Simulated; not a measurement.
## LiPt

```
Li Pt
1.0
     2.74628    0.00000    0.00000
    -1.37314    2.37835    0.00000
     0.00000    0.00000    4.17047
Li Pt
1 1
Cartesian
  0.0000 0.0000 2.0852
  1.3731 0.7928 0.0000
```

Atoms are numbered in the order listed.

The cell is the one relaxed in the Materials Project (mp-11807), not relaxed further here; entries there can be hypothetical.

Spin polarisation is left out, and whether a magnetic state lies lower isn't shown here.

No spin–orbit coupling, which matters for the heavy atoms here.

Methods: DFT, PBE, all-electron LAPW, scalar-relativistic; DFT, PBE, PAW with the program's default frozen-core files, scalar-relativistic.

For LAPW: a Γ-centred 14×14×8 k mesh, Fermi–Dirac smearing of 0.03 eV, basis error target 0.5 meV/atom, no spin polarisation. PAW takes a cutoff of 420 eV at this cell. The runs share mesh, smearing and spin set-up. Values come from LAPW unless marked.

```yaml
Density_of_states_at_the_Fermi_level_0.2_eV_bin: 0.56 states/eV per cell
Pressure_at_this_cell: 2.46 GPa
Löwdin_charges_with_0.19_e_of_the_cell_spilling_out_of_the_atomic_basis_so_their_sizes_and_signs_hang_on_that_basis: Li1 0.42, Pt2 -0.23 e
Bader_charges_from_the_PAW_run: Li1 +0.84, Pt2 -0.84 e
Volume_per_atom: 91.9 bohr³
```

(1) Give the computed value. Band gap.

(2) Predict this quantity. Stress xx, yy, zz (compression positive).

Answers

(1) none: with an odd electron count and no spin polarisation the bands can't all be full, a metal in this set-up (spin order or a larger cell could open a gap).

(2) 2.32, 2.32, 2.75 GPa.

Of two timed runs behind this (inputs of 2 atoms), the shorter needed 14 s of wall time and the longer 39 s, on one thread of Intel Xeon 6975P-C (Granite Rapids). Launch command: `dft run input.yaml --threads 1 --pin off --max-ram 2048MiB --backend cpu --events-out ev --progress --plain --runs-dir out`. The hosts were shared with other jobs. The program was a development build.
